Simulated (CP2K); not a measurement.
Rh in CP2K: the effect of functional

Crystal: Rh.

```xyz
1
Lattice="2.6840 0.0000 0.0000 1.3420 2.3244 0.0000 1.3420 0.7748 2.1914" Properties=species:S:1:pos:R:3 pbc="T T T"
Rh    0.0000    0.0000    0.0000
```

Alike in all runs:

```yaml
Program: CP2K 2026.2
Task: band structure
Potentials_or_basis: POTENTIAL_UZH Rh GTH-PBE-q17; TZVP-MOLOPT-PBE-GTH basis
Density_cutoff: 9184 eV
k_mesh: 12 × 12 × 12
Occupations: fermi-dirac, width 0.05 eV
Spin: no spin polarisation
```

One run gave: pressure -1.2 GPa. Which functional did it use?
A. PBE
B. vdW-DF2
C. revPBE
D. PBEsol
E. r2SCAN

D.

```csv
functional,pressure (GPa)
PBE,9.7
LDA,-7.0
PBEsol,-1.2
vdW-DF2,33.1
WC,1.1
revPBE,12.9
r2SCAN,2.4
```

Caveats: the basis of atomic orbitals isn't converged, which shifts pressures, moduli and gaps; the potentials were made for another functional, which shifts forces and pressure (some runs); the pressure on the cell as given is tens of GPa (some runs).

Not every run made on this cell is shown here.

Cost: 7 timed runs behind this needed 2 to 4.4 min of wall time each (median 2 min), on one thread of Arm Neoverse V2. For example: PBE band structure, 2 min; r2SCAN band structure, 4.4 min. Each time covers all that its run computed. The hosts were shared with other jobs, which can slow a run.
